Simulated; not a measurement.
Crystal: Mo2N.

```
Mo N
1.0
    -2.10000    2.10000    4.00000
     2.10000   -2.10000    4.00000
     2.10000    2.10000   -4.00000
Mo N
4 2
Cartesian
  0.0000 0.0000 5.9360
  2.1000 0.0000 3.9360
  2.1000 0.0000 0.0640
  0.0000 0.0000 2.0640
  0.0000 2.1000 2.0000
  0.0000 0.0000 0.0000
```

Base run:

```yaml
Program: an electronic-structure code
Functional: r2SCAN
Potentials_or_basis: built-in PAW
Cutoff: "500 eV (not typed: the program's choice for these potentials)"
k_mesh: 9 × 9 × 9
Occupations: fermi-dirac, width 0.05 eV
Spin: no spin polarisation
Hubbard_terms: Mo d U = 8 eV
```

Its results: band gap on the k mesh none (metal or under the smearing width); pressure 37.4 GPa; largest force 2.268 eV/Å.

Q: After a change of settings the same cell gave: band gap on the k mesh none (metal or under the smearing width); pressure 10.0 GPa; largest force 1.086 eV/Å. Which change was it?
A. hubbard terms from Mo d U = 8 eV to Mo d U = 3 eV
B. hubbard terms from Mo d U = 8 eV to Mo d U = 5 eV
C. hubbard terms from Mo d U = 8 eV to none; hubbard projectors from ortho-atomic (the default) to none

A: B.

Caveats: U without spin polarisation on a metal has little footing; the PAW data sets come from PBE, with cores solved anew for the run's functional, which leaves a small shift of forces and pressure; forces of over 1 eV/Å show positions far from the minimum, so gaps and moduli don't describe the material at rest; the pressure on the cell as given is tens of GPa (some runs).

Runs at the PBE level aren't shown here.

Timing: 8 timed runs behind this (inputs of 6 atoms) needed 49 s to 3.3 min of wall time each (median 57 s), on 2 threads of Arm Neoverse V1. Launch command: `dft run input.yaml --threads 2 --pin off --max-ram 5632MiB --backend cpu --events-out ev --progress --plain --runs-dir out`. The hosts were shared, and the program was a development build.
